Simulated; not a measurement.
CO2 (P4_2/mnm) from a database structure at its r2SCAN+rVV10 geometry, run at 3 levels of theory. No spin polarisation and no zero-point or thermal motion.

The LDA input:
```yaml
crystal:
  lattice:
    - [4.1925575246, 0.0, 0.0]
    - [0.0, 4.1925575246, 0.0]
    - [0.0, 0.0, 4.6051154204]
  atoms:
    - { symbol: C, position: [0.5, 0.5, 0.5] }
    - { symbol: C, position: [0.0, 0.0, 0.0] }
    - { symbol: O, position: [0.3042678613, 0.6957321387, 0.5] }
    - { symbol: O, position: [0.6957321387, 0.3042678613, 0.5] }
    - { symbol: O, position: [0.1957321387, 0.1957321387, 0.0] }
    - { symbol: O, position: [0.8042678613, 0.8042678613, 0.0] }
kpoints:
  mp_grid: { grid: [6, 6, 6] }
  band_path:
    path:
      - [0.0, 0.0, 0.0]
      - [0.0, 0.5, 0.0]
      - [0.5, 0.5, 0.0]
      - [0.0, 0.0, 0.5]
      - [0.0, 0.5, 0.5]
      - [0.5, 0.5, 0.5]
    npoints: 1
hamiltonian:
  xc: lda
scf:
  occupations: { method: fixed }
  n_extra_bands: 5
output:
  forces: true
  stress: true
  eigenvalues: true
```

Main results, then, where recorded, the levels near the gap in eV from the Fermi energy (columns number the bands from 0), one row a point of the path (Γ, X, M, Z, R, A):
```
Crystal: 6 atoms, lattice volume = 80.947 Å³
Symmetry: 16 space group operations
Space group: P42/mnm (ITA 136)
```
```
Basis set: ecut = 420 eV, 1571 PW (Γ)
Bands: 21, of which v1, the nominal top of the filled ones, is band 16 counted from 1 (15 counted from 0)
k-points: 40 of 216
Free energy (F): -2704.007371 eV
Fermi energy:    -1.563503 eV
--- Forces (eV/Å), atoms counted from 1 ---
  atom   1  C       0.00000      0.00000      0.00000
  atom   2  C       0.00000      0.00000      0.00000
  atom   3  O     -0.04170      0.04170      0.00000
  atom   4  O       0.04170    -0.04170      0.00000
  atom   5  O       0.04170      0.04170      0.00000
  atom   6  O     -0.04170    -0.04170      0.00000
--- Stress (GPa, compression-positive) ---
       -0.572645       0.000000       0.000000
        0.000000      -0.572645       0.000000
        0.000000       0.000000      -1.212811
  P = ⅓ Tr σ = -0.7860 GPa (-7.860 kbar)
```
```tsv
band_12	band_13	band_14	band_15	band_16	band_17	band_18
-1.539	-0.573	-0.511	-0.511	6.384	7.398	7.859
-0.576	-0.576	-0.514	-0.514	8.056	8.056	8.172
-0.727	-0.727	-0.003	-0.003	8.221	8.221	8.329
-1.077	-1.077	-0.511	-0.511	7.772	7.772	8.022
-0.992	-0.992	-0.275	-0.275	7.911	7.911	8.458
-0.537	-0.537	0.000	0.000	7.616	7.616	8.335
```

With LDA the valence top lies at A and the conduction bottom at Γ, 6.38 eV higher; the smallest vertical gap, at Γ, is 6.89 eV.

Problem. Another run on the same cell gave
```
Basis set: ecut = 420 eV, 1571 PW (Γ)
Bands: 21, of which v1, the nominal top of the filled ones, is band 16 counted from 1 (15 counted from 0)
k-points: 18 of 64
hybrid outer 1: dexx = +1.941e-2 eV, tail = 4.84e-5 eV
hybrid outer 2: dexx = +9.165e-7 eV, tail = 1.76e-8 eV, Δε = 1.08e-3 eV, ΔF = 1.25e-2 eV/Å
hybrid outer 3: dexx = +8.476e-10 eV, tail = 6.22e-10 eV, Δε = 1.23e-5 eV, ΔF = 4.14e-4 eV/Å
Free energy (F): -2768.877863 eV
Fermi energy:    -2.884517 eV
--- Forces (eV/Å), atoms counted from 1 ---
  atom   1  C       0.00000      0.00000      0.00000
  atom   2  C       0.00000      0.00000      0.00000
  atom   3  O       0.54122    -0.54122      0.00000
  atom   4  O     -0.54122      0.54122      0.00000
  atom   5  O     -0.54122    -0.54122      0.00000
  atom   6  O       0.54122      0.54122      0.00000
--- Stress (GPa, compression-positive) ---
       -1.395625       0.000000       0.000000
        0.000000      -1.395625       0.000000
        0.000000       0.000000       2.065863
  P = ⅓ Tr σ = -0.2418 GPa (-2.418 kbar)
```
```tsv
band_12	band_13	band_14	band_15	band_16	band_17	band_18
-1.593	-0.602	-0.530	-0.530	9.207	10.292	10.781
-0.594	-0.594	-0.535	-0.535	11.009	11.009	11.156
-0.746	-0.746	-0.003	-0.003	11.210	11.210	11.330
-1.118	-1.118	-0.528	-0.528	10.724	10.724	10.964
-1.008	-1.008	-0.287	-0.287	10.860	10.860	11.468
-0.560	-0.560	0.000	0.000	10.536	10.536	11.338
```
Which level of theory gave it?

Solution. It is PBE0, judged by the exchange loop and the size of the gap (a near hybrid could fit too), on 4×4×4; the blocks that differ from the first input, but for the band path:
```yaml
kpoints:
  mp_grid: { grid: [4, 4, 4] }
hamiltonian:
  xc: pbe0
```
The PBE0 gap is indirect, 9.21 eV (A to Γ), below the direct gap of 9.74 eV at Γ. The mean pressure at these positions is -0.2 GPa, compression counted positive. The stress of a hybrid is loosely converged here.

Problem. Another run on the same cell gave
```
Basis set: ecut = 420 eV, 1571 PW (Γ)
Bands: 21, of which v1, the nominal top of the filled ones, is band 16 counted from 1 (15 counted from 0)
k-points: 18 of 64
hybrid outer 1: dexx = +1.071e0 eV, tail = 8.24e-3 eV
hybrid outer 2: dexx = +4.638e-4 eV, tail = 3.70e-5 eV, Δε = 3.30e-2 eV, ΔF = 2.18e-1 eV/Å
hybrid outer 3: dexx = +7.551e-6 eV, tail = 4.27e-7 eV, Δε = 1.56e-3 eV, ΔF = 2.63e-2 eV/Å
hybrid outer 4: dexx = +2.982e-8 eV, tail = 1.12e-8 eV, Δε = 1.62e-4 eV, ΔF = 9.62e-4 eV/Å
Free energy (F): -2727.401545 eV
Fermi energy:    -6.777875 eV
--- Forces (eV/Å), atoms counted from 1 ---
  atom   1  C       0.00000      0.00000      0.00000
  atom   2  C       0.00000      0.00000      0.00000
  atom   3  O       2.53126    -2.53126      0.00000
  atom   4  O     -2.53126      2.53126      0.00000
  atom   5  O     -2.53126    -2.53126      0.00000
  atom   6  O       2.53126      2.53126      0.00000
--- Stress (GPa, compression-positive) ---
      -13.295806       0.000000       0.000000
        0.000000     -13.295806       0.000000
        0.000000       0.000000       3.043550
  P = ⅓ Tr σ = -7.8494 GPa (-78.494 kbar)
```
```tsv
band_12	band_13	band_14	band_15	band_16	band_17	band_18
-1.918	-0.738	-0.637	-0.637	16.834	18.853	19.235
-0.708	-0.708	-0.641	-0.641	19.398	19.398	20.027
-0.885	-0.885	-0.003	-0.003	20.107	20.107	20.345
-1.352	-1.352	-0.632	-0.632	18.990	18.990	19.563
-1.183	-1.183	-0.347	-0.347	19.633	19.633	20.309
-0.663	-0.663	0.000	0.000	19.045	19.045	20.371
```
Which level of theory gave it?

Solution. It is Hartree-Fock, judged by the exchange loop and the size of the gap (a near hybrid could fit too), on 4×4×4; the blocks that differ from the first input, but for the band path:
```yaml
kpoints:
  mp_grid: { grid: [4, 4, 4] }
hamiltonian:
  xc: hf
```
With Hartree-Fock the valence top lies at A and the conduction bottom at Γ, 16.83 eV higher; the smallest vertical gap, at Γ, is 17.47 eV. With the atoms held, the mean pressure is -7.8 GPa (compression positive). The stress of a hybrid is loosely converged here.

Small level splittings and stresses of the hybrids carry the error of their coarser meshes.

Totals of different functionals can't be compared.

Cost: 6 timed runs behind this (inputs of 6 atoms) took 1.6 to 50 s of wall time each (median 21 s), on 4 threads of Arm Neoverse V1. Among them: LDA single point, 1.6 s; PBE band structure, 2 s; PBE0 single point, 29 s; r2SCAN+rVV10 relaxation, 50 s. Launch command: `dft run input.yaml --threads 4 --pin off --max-ram 5529MiB --backend cpu --events-out ev --progress --plain --runs-dir out`. Each time covers all that its run computed. The hosts were shared with other jobs. The program was a development build.
